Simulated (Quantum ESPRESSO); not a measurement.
# Ir2Ru3 in Quantum ESPRESSO: notebook

One slab, Ir2Ru3, is run at these levels: PBE; tasks: work function.

All numbers are computed with Quantum ESPRESSO 7.5; they aren't measurements. Logs are shortened: lines on timing, memory, paths and dates and some standing lists are left out, and cuts for length are marked.

### 1 The slab as given

The cell holds a slab with vacuum, 5 atoms: a = 2.725 Å, b = 2.725 Å, c = 23.661 Å, α = 90.00°, β = 90.00°, γ = 120.00°.

### 2 Work function, PBE

Input file pw.in:

```
&CONTROL
  calculation = 'scf'
  prefix = 'pwscf'
  outdir = './tmp'
  pseudo_dir = './pseudo'
  tprnfor = .true.
  disk_io = 'low'
/
&SYSTEM
  ibrav = 0
  celldm(1) = 8
  nat = 5
  ntyp = 2
  ecutwfc = 84
  nbnd = 54
  occupations = 'smearing'
  smearing = 'fd'
  degauss = 0.00734986
/
&ELECTRONS
  conv_thr = 5d-09
  electron_maxstep = 150
  mixing_beta = 0.3
  mixing_mode = 'local-TF'
/
ATOMIC_SPECIES
Ru   101.0700 Ru.upf
Ir   192.2170 Ir.upf
CELL_PARAMETERS alat
  0.6436669578401   0.0000000000000   0.0000000000000
 -0.3218334789196   0.5574319370659   0.0000000000000
  0.0000000000000   0.0000000000000   5.5891946028873
ATOMIC_POSITIONS crystal
Ru     0.6666666700    0.3333333400    0.3169720090
Ir     0.0000000000    0.0000000000    0.4084860045
Ru     0.6666666700    0.3333333400    0.5000000000
Ir     0.0000000000    0.0000000000    0.5915139955
Ru     0.6666666700    0.3333333400    0.6830279910
K_POINTS automatic
11 11 1 0 0 0
```

Input file pp_density.in:

```
&INPUTPP
  prefix = 'pwscf'
  outdir = './tmp'
  filplot = 'density.dat'
  plot_num = 0
/
&PLOT
  nfile = 1
  filepp(1) = 'density.dat'
  iflag = 3
  output_format = 6
  fileout = 'density.cube'
/
```

Input file pp_potential.in:

```
&INPUTPP
  prefix = 'pwscf'
  outdir = './tmp'
  filplot = 'potential.dat'
  plot_num = 11
/
&PLOT
  nfile = 1
  filepp(1) = 'potential.dat'
  iflag = 3
  output_format = 6
  fileout = 'potential.cube'
/
```

Input file pp_elf.in:

```
&INPUTPP
  prefix = 'pwscf'
  outdir = './tmp'
  filplot = 'elf.dat'
  plot_num = 8
/
&PLOT
  nfile = 1
  filepp(1) = 'elf.dat'
  iflag = 3
  output_format = 6
  fileout = 'elf.cube'
/
```

Potentials or basis: PseudoDojo 0.4.1 SR PBE standard.

On the command line:

```
OMP_NUM_THREADS=1 mpirun -n 2 pw.x -nk 2 -in pw.in > pw.out
OMP_NUM_THREADS=1 mpirun -n 1 pp.x -in pp_density.in > pp_density.out
OMP_NUM_THREADS=1 mpirun -n 1 pp.x -in pp_potential.in > pp_potential.out
OMP_NUM_THREADS=1 mpirun -n 1 pp.x -in pp_elf.in > pp_elf.out
```

pw.out:

```text
This program is part of the open-source Quantum ESPRESSO suite
     for quantum simulation of materials; please cite
         "P. Giannozzi et al., J. Phys.:Condens. Matter 21 395502 (2009);
         "P. Giannozzi et al., J. Phys.:Condens. Matter 29 465901 (2017);
         "P. Giannozzi et al., J. Chem. Phys. 152 154105 (2020);
     in publications or presentations arising from this work. More details at

     Message from routine setup:
     using ibrav=0 with symmetry is DISCOURAGED, use correct ibrav instead

     K-points division:     npool     =       2
     Subspace diagonalization in iterative solution of the eigenvalue problem:
     a serial algorithm will be used

     G-vector sticks info
     --------------------
     sticks:   dense  smooth     PW     G-vecs:    dense   smooth      PW
     Sum         613     613    187               106473   106473   17019

     Using Slab Decomposition

     bravais-lattice index     =            0
     lattice parameter (alat)  =       8.0000  a.u.
     unit-cell volume          =    1026.7678 (a.u.)^3
     number of atoms/cell      =            5
     number of atomic types    =            2
     number of electrons       =        82.00
     number of Kohn-Sham states=           54
     kinetic-energy cutoff     =      84.0000  Ry
     charge density cutoff     =     336.0000  Ry
     scf convergence threshold =      5.0E-09
     mixing beta               =       0.3000
     number of iterations used =            8  local-TF  mixing
     Exchange-correlation= PBE
                           (   1   4   3   4   0   0   0)

     celldm(1)=   8.000000  celldm(2)=   0.000000  celldm(3)=   0.000000
     celldm(4)=   0.000000  celldm(5)=   0.000000  celldm(6)=   0.000000

     crystal axes: (cart. coord. in units of alat)
               a(1) = (   0.643667   0.000000   0.000000 )
               a(2) = (  -0.321833   0.557432   0.000000 )
               a(3) = (   0.000000   0.000000   5.589195 )

     reciprocal axes: (cart. coord. in units 2 pi/alat)
               b(1) = (  1.553598  0.896970 -0.000000 )
               b(2) = (  0.000000  1.793941  0.000000 )
               b(3) = (  0.000000 -0.000000  0.178917 )

     PseudoPot. # 1 for Ru read from file:
     Ru.upf
     Pseudo is Norm-conserving + core correction, Zval = 16.0
     Generated using ONCVPSP code by D. R. Hamann
     Using radial grid of 1584 points,  6 beta functions with:
                l(1) =   0
                l(2) =   0
                l(3) =   1
                l(4) =   1
                l(5) =   2
                l(6) =   2

     PseudoPot. # 2 for Ir read from file:
     Ir.upf
     Pseudo is Norm-conserving + core correction, Zval = 17.0
     Generated using ONCVPSP code by D. R. Hamann
     Using radial grid of 1310 points,  8 beta functions with:
                l(1) =   0
                l(2) =   0
                l(3) =   1
                l(4) =   1
                l(5) =   2
                l(6) =   2
                l(7) =   3
                l(8) =   3

     atomic species   valence    mass     pseudopotential
     Ru               16.00   101.07000     Ru( 1.00)
     Ir               17.00   192.21700     Ir( 1.00)

     12 Sym. Ops. (no inversion) found

   Cartesian axes

     site n.     atom                  positions (alat units)
         1        Ru     tau(   1) = (   0.3218335   0.1858106   1.7716182  )
         2        Ir     tau(   2) = (   0.0000000   0.0000000   2.2831078  )
         3        Ru     tau(   3) = (   0.3218335   0.1858106   2.7945973  )
         4        Ir     tau(   4) = (   0.0000000   0.0000000   3.3060868  )
         5        Ru     tau(   5) = (   0.3218335   0.1858106   3.8175764  )

     number of k points=    16  Fermi-Dirac smearing, width (Ry)=  0.0073
                       cart. coord. in units 2pi/alat
        k(    1) = (   0.0000000   0.0000000   0.0000000), wk =   0.0165289
        k(    2) = (   0.0000000   0.1630855   0.0000000), wk =   0.0991736
        k(    3) = (   0.0000000   0.3261711   0.0000000), wk =   0.0991736
        k(    4) = (   0.0000000   0.4892566   0.0000000), wk =   0.0991736
        k(    5) = (   0.0000000   0.6523422   0.0000000), wk =   0.0991736
        k(    6) = (   0.0000000   0.8154277   0.0000000), wk =   0.0991736
[... 8 lines left out ...]
        k(   15) = (   0.4237087   0.7338849   0.0000000), wk =   0.0991736
        k(   16) = (   0.4237087   0.8969705   0.0000000), wk =   0.0991736

     Dense  grid:   106473 G-vectors     FFT dimensions: (  32,  32, 270)

     Initial potential from superposition of free atoms

     starting charge      81.9974, renormalised to      82.0000

     negative rho (up, down):  5.383E-05 0.000E+00
     Starting wfcs are   50 randomized atomic wfcs +    4 random wfcs

     Self-consistent Calculation

     iteration #  1     ecut=    84.00 Ry     beta= 0.30
     Davidson diagonalization with overlap
     ethr =  1.00E-02,  avg # of iterations =  6.5

     total energy              =   -1066.99102328 Ry
     estimated scf accuracy    <       2.01747349 Ry

     iteration #  2     ecut=    84.00 Ry     beta= 0.30
     Davidson diagonalization with overlap
     ethr =  2.46E-03,  avg # of iterations =  1.0
[... 111 lines left out ...]
     total energy              =   -1066.97254651 Ry
     estimated scf accuracy    <          7.4E-09 Ry

     iteration # 17     ecut=    84.00 Ry     beta= 0.30
     Davidson diagonalization with overlap
     ethr =  8.99E-12,  avg # of iterations =  2.6

     End of self-consistent calculation

          k = 0.0000 0.0000 0.0000 ( 13385 PWs)   bands (ev):

   -84.6885 -84.6884 -64.8406 -64.3692 -64.3692 -41.4937 -41.4796 -41.1935
   -41.1935 -41.1932 -41.1932 -34.9079 -34.4155 -34.4155 -34.3886 -34.3880
   -33.9533 -33.9533 -33.9533 -33.9533  -1.3017  -0.6365   1.5511   2.3331
     2.5754   4.6034   4.6034   4.7395   4.7395   5.0448   5.1795   5.5193
     5.5193   5.6709   6.0717   6.0717   6.4133   6.4133   6.6427   7.0467
     7.0467   7.8083   7.8083   8.4690   8.7403   8.7403   9.0680   9.1640
     9.1640   9.1961   9.1961  13.2970  13.6570  14.7736
[... 143 lines left out ...]
   -84.6424 -84.6424 -64.7328 -64.2624 -64.2624 -41.6518 -41.6493 -41.5398
   -41.5388 -41.3947 -41.3903 -34.9560 -34.8242 -34.8073 -34.4901 -34.4900
   -34.3590 -34.3590 -34.2857 -34.2857   2.3086   2.5974   2.9684   3.1137
     3.3339   3.4219   3.5020   3.8171   4.0990   4.5666   5.3812   5.4108
     6.1228   6.1296   6.4717   6.5944   6.7455   6.9152   7.8027   8.6625
     8.7237   8.8894   9.0347   9.1883   9.2887  13.4315  14.5266  14.6182
    15.0683  15.7377  16.2935  17.2123  17.2239  17.2907

     the Fermi energy is     8.4044 ev

!    total energy              =   -1066.97254651 Ry
     estimated scf accuracy    <          2.0E-09 Ry
     smearing contrib. (-TS)   =      -0.01448143 Ry
     internal energy E=F+TS    =   -1066.95806508 Ry

     The total energy is F=E-TS. E is the sum of the following terms:
     one-electron contribution =   -8494.06994166 Ry
     hartree contribution      =    4260.03426901 Ry
     xc contribution           =    -189.60200670 Ry
     ewald contribution        =    3356.67961427 Ry

     convergence has been achieved in  17 iterations

     Forces acting on atoms (cartesian axes, Ry/au):

     atom    1 type  1   force =     0.00000000    0.00000000    0.01097099
     atom    2 type  2   force =    -0.00000000   -0.00000000   -0.01787330
     atom    3 type  1   force =     0.00000000   -0.00000000    0.00000000
     atom    4 type  2   force =     0.00000000    0.00000000    0.01787330
     atom    5 type  1   force =    -0.00000000    0.00000000   -0.01097099

     Total force =     0.029659     Total SCF correction =     0.000273

=------------------------------------------------------------------------------=
   JOB DONE.
=------------------------------------------------------------------------------=
```

pp_potential.out:

```text
This program is part of the open-source Quantum ESPRESSO suite
     for quantum simulation of materials; please cite
         "P. Giannozzi et al., J. Phys.:Condens. Matter 21 395502 (2009);
         "P. Giannozzi et al., J. Phys.:Condens. Matter 29 465901 (2017);
         "P. Giannozzi et al., J. Chem. Phys. 152 154105 (2020);
     in publications or presentations arising from this work. More details at

     IMPORTANT: XC functional enforced from input :
     Exchange-correlation= PBE
                           (   1   4   3   4   0   0   0)
     Any further DFT definition will be discarded
     Please, verify this is what you really want

     G-vector sticks info
     --------------------
     sticks:   dense  smooth     PW     G-vecs:    dense   smooth      PW
     Sum         613     613    187               106473   106473   17019

     Using Slab Decomposition

     Calling punch_plot, plot_num =  11
     Writing data to file  potential.dat
     Reading data from file  potential.dat

     Writing data to be plotted to file potential.cube
     Plot Type: 3D                     Output format: Gaussian cube

=------------------------------------------------------------------------------=
   JOB DONE.
=------------------------------------------------------------------------------=
```

It took 3.1 min on 2 MPI ranks of Arm Neoverse V1, shared host; peak memory 0.58 GiB.

What came out:

```
Free energy                     : -14516.9010 eV
Largest force                   : 0.460 eV/Å
Band gap on the k mesh          : none (metal or under the smearing width)
Work function of the upper face : 5.20 eV
Work function of the lower face : 5.20 eV
```

Forces on the atoms (eV/Å):
```
Ru   0.000  0.000  0.282
Ir   0.000  0.000 -0.460
Ru   0.000  0.000  0.000
Ir   0.000  0.000  0.460
Ru   0.000  0.000 -0.282
```

Spin-orbit coupling is left out, which matters for the levels of Ir.

[end of part 1 of 2]
